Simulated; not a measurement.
**MgTe: band structure with PBE0**

Crystal: MgTe.

```xyz
2
Lattice="0.0000 2.9724 2.9724 2.9724 0.0000 2.9724 2.9724 2.9724 0.0000" Properties=species:S:1:pos:R:3 pbc="T T T"
Te    2.9724    2.9724    2.9724
Mg    0.0000    0.0000    0.0000
```

The cell comes from a database or a generator and needn't be the stable form of this composition.

```
Program                             : unnamed code
Task                                : band structure
Functional                          : PBE0
Potentials or basis                 : built-in PAW
Cutoff                              : 420 eV (not typed: the program's choice for these potentials)
k mesh                              : 4 × 4 × 4
Occupations                         : fermi-dirac, width 0.05 eV
Spin                                : no spin polarisation
Path                                : [["G", "X", "W", "K", "G", "L", "U", "W", "L", "K"], ["U", "X"]]
Points for each segment of the path : 4
```

```json
{
 "Pressure": "0.1 GPa",
 "Band gap on the k mesh": "1.75 eV, indirect (least direct gap 3.75 eV)",
 "Band gap along the path": "1.74 eV, indirect (least direct gap 3.75 eV)"
}
```

Levels at the corners of the path, in eV from the valence-band top:
| point | band 9 | band 10 | band 11 | band 12 | band 13 | band 14 | band 15 | band 16 | band 17 | band 18 |
| --- | --- | --- | --- | --- | --- | --- | --- | --- | --- | --- |
| Γ | -38.01 | -12.60 | -0.01 | -0.01 | -0.01 | 3.74 | 7.54 | 7.54 | 7.54 | 9.99 |
| X | -38.01 | -10.90 | -4.56 | -2.02 | -2.02 | 1.74 | 4.43 | 12.00 | 12.00 | 12.57 |
| W | -38.01 | -10.86 | -3.59 | -3.59 | -2.94 | 4.72 | 6.91 | 7.98 | 7.98 | 12.89 |
| K | -38.01 | -10.90 | -4.06 | -3.71 | -1.61 | 3.09 | 6.73 | 8.88 | 10.33 | 10.62 |
| Γ | -38.01 | -12.60 | -0.01 | -0.01 | -0.01 | 3.74 | 7.54 | 7.54 | 7.54 | 9.99 |
| L | -38.01 | -11.29 | -5.39 | -0.57 | -0.57 | 4.61 | 5.95 | 5.95 | 7.86 | 12.17 |
| U | -38.01 | -10.90 | -4.06 | -3.71 | -1.61 | 3.09 | 6.73 | 8.88 | 10.33 | 10.62 |
| W | -38.01 | -10.86 | -3.59 | -3.59 | -2.94 | 4.72 | 6.91 | 7.98 | 7.98 | 12.89 |
| L | -38.01 | -11.29 | -5.39 | -0.57 | -0.57 | 4.61 | 5.95 | 5.95 | 7.86 | 12.17 |
| K | -38.01 | -10.90 | -4.06 | -3.71 | -1.61 | 3.09 | 6.73 | 8.88 | 10.33 | 10.62 |
| U | -38.01 | -10.90 | -4.06 | -3.71 | -1.61 | 3.09 | 6.73 | 8.88 | 10.33 | 10.62 |
| X | -38.01 | -10.90 | -4.56 | -2.02 | -2.02 | 1.74 | 4.43 | 12.00 | 12.00 | 12.57 |

Wall time 2.4 min on 2 threads of Intel(R) Xeon(R) Platinum 8375C CPU @ 2.90GHz (Ice Lake), on a shared host, peak memory 0.73 GiB.

Caveat: the k mesh is coarse (spacing up to 0.46 Å⁻¹), so the values aren't converged, least of all with exact exchange; spin-orbit coupling is left out, which moves the levels of the heavy elements; the PAW data sets come from PBE, with cores solved anew for the run's functional, which leaves a small shift of forces and pressure; the thresholds are loose for stress.
